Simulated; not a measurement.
**CaB2H4O6: do the settings matter for the field gradients?**

This input was run with an electronic-structure code:

```yaml
crystal:
  lattice:
    - [5.013, -4.779, 0.0]
    - [5.013, 4.779, 0.0]
    - [-0.1015064863, 0.0, 4.4388395368]
  atoms:
    - { symbol: Ca, position: [0.2110229963, 0.7889770037, 0.25] }
    - { symbol: Ca, position: [0.7889770037, 0.2110229963, 0.75] }
    - { symbol: B, position: [0.2768265534, 0.1395527704, 0.8110917569] }
    - { symbol: B, position: [0.8604472296, 0.7231734466, 0.6889082431] }
    - { symbol: B, position: [0.7231734466, 0.8604472296, 0.1889082431] }
    - { symbol: B, position: [0.1395527704, 0.2768265534, 0.3110917569] }
    - { symbol: H, position: [0.9239076734, 0.4841091049, 0.2252636789] }
    - { symbol: H, position: [0.5158908951, 0.0760923266, 0.2747363211] }
    - { symbol: H, position: [0.0760923266, 0.5158908951, 0.7747363211] }
    - { symbol: H, position: [0.4841091049, 0.9239076734, 0.7252636789] }
    - { symbol: H, position: [0.5935108524, 0.6380644524, 0.3709869179] }
    - { symbol: H, position: [0.3619355476, 0.4064891476, 0.1290130821] }
    - { symbol: H, position: [0.4064891476, 0.3619355476, 0.6290130821] }
    - { symbol: H, position: [0.6380644524, 0.5935108524, 0.8709869179] }
    - { symbol: O, position: [0.4400175846, 0.2774528154, 0.8026294329] }
    - { symbol: O, position: [0.7225471846, 0.5599824154, 0.6973705671] }
    - { symbol: O, position: [0.5599824154, 0.7225471846, 0.1973705671] }
    - { symbol: O, position: [0.2774528154, 0.4400175846, 0.3026294329] }
    - { symbol: O, position: [0.3438934468, 0.9422802334, 0.7045485658] }
    - { symbol: O, position: [0.0577197666, 0.6561065532, 0.7954514342] }
    - { symbol: O, position: [0.6561065532, 0.0577197666, 0.2954514342] }
    - { symbol: O, position: [0.9422802334, 0.3438934468, 0.2045485658] }
    - { symbol: O, position: [0.2156137834, 0.116471997, 0.1232057094] }
    - { symbol: O, position: [0.883528003, 0.7843862166, 0.3767942906] }
    - { symbol: O, position: [0.7843862166, 0.883528003, 0.8767942906] }
    - { symbol: O, position: [0.116471997, 0.2156137834, 0.6232057094] }
kpoints:
  mp_grid: { grid: [1, 1, 1] }
scf:
  occupations: { method: fermi_dirac, width: 0.02 }
  max_iter: 50
hamiltonian:
  xc: pbe
  pseudopotentials: { kind: paw }
output:
  forces: true
  stress: true
  populations: true
  efg:
    quadrupole_moments_barn: { Ca: -0.0408, B: 0.04059, H: 0.00285783, O: -0.02558 }
    contact_densities: true
```

```sh
dft run input.yaml --threads 1 --pin off --max-ram 3072MiB --backend cpu --events-out ev --progress --plain --runs-dir out
```

It converged. Of its output the block on the nuclei alone is shown, without the SCF iterations, energies, forces and stress (one atom of each set):

```
--- PAW observables at the nuclei: V_zz in 10²¹ V/m², potentials from the cell's mean, atoms counted from 1 ---
  atom   1  Ca V_zz =    +2.479234   η = 0.2121   by run symmetry: allowed   C_q = -2.4459 MHz
            electrostatic potential = -2212.846116 V   contact ρ = 41252.170115 e/Å³
  atom   3  B  V_zz =    -0.332035   η = 0.3234   by run symmetry: allowed   C_q = -0.3259 MHz
            electrostatic potential = -320.423291 V   contact ρ = 485.645507 e/Å³
  atom   7  H  V_zz =    +3.874232   η = 0.0915   by run symmetry: allowed   C_q = +0.2677 MHz
            electrostatic potential = -37.649014 V   contact ρ = 2.999692 e/Å³
  atom  11  H  V_zz =    +3.127352   η = 0.0960   by run symmetry: allowed   C_q = +0.2161 MHz
            electrostatic potential = -37.657405 V   contact ρ = 2.874539 e/Å³
  atom  15  O  V_zz =    +9.939090   η = 0.7678   by run symmetry: allowed   C_q = -6.1475 MHz
            electrostatic potential = -619.623898 V   contact ρ = 2154.691549 e/Å³
  atom  19  O  V_zz =   +12.203622   η = 0.7848   by run symmetry: allowed   C_q = -7.5482 MHz
            electrostatic potential = -619.728697 V   contact ρ = 2154.590420 e/Å³
  atom  23  O  V_zz =    +8.487226   η = 0.5661   by run symmetry: allowed   C_q = -5.2495 MHz
            electrostatic potential = -620.150894 V   contact ρ = 2153.096840 e/Å³
```

(1) Can these gradients be trusted, and how do they compare with a run on standard settings?

Answers

(1) No. Against the standard input the change is `kpoints.mp_grid.grid`: [4, 4, 6] → [1, 1, 1]; `scf.max_iter`: not typed → 50. A site carries the number of its first atom; V_zz in 10²¹ V/m².

| site | V_zz standard | η standard | V_zz here | η here |
| --- | --- | --- | --- | --- |
| Ca | 2.27 | 0.77 | 2.48 | 0.21 |
| B | 0.32 | 0.63 | -0.33 | 0.32 |
| H7 | 3.87 | 0.09 | 3.87 | 0.09 |
| H11 | 3.12 | 0.09 | 3.13 | 0.10 |
| O15 | 9.83 | 0.84 | 9.94 | 0.77 |
| O19 | 12.30 | 0.80 | 12.20 | 0.78 |
| O23 | 8.63 | 0.61 | 8.49 | 0.57 |

The largest change of V_zz along a kept axis is on Ca, from 2.27 to 2.48. The whole tensor moves most on O23, by 1.29 along its most changed direction. In per cent, |V_zz| changes by +9 on Ca, 0 on H, -2 to +1 on O (all sites that start above 0.5). Where |V_zz| stays above 0.1 and the axes keep their order, η moves most on Ca, from 0.77 to 0.21. On B the largest principal value lies along another axis in the second run, so the two V_zz can't be compared directly. At these positions, which the reference run relaxed to, the changed run has forces up to 1.2 eV/Å, so its atoms aren't at their own equilibrium. The changed input holds the Γ point alone as its k-mesh, so its numbers aren't properties of the crystal.

On the reference run: The entry's hydrogen positions were far off; the other atoms hardly move on relaxation.

Of two timed runs behind this (inputs of 26 atoms), the shorter took 3.9 s of wall time and the longer 2.6 min, on one thread of Arm Neoverse V2. The hosts were shared with other jobs. The program was a development build.
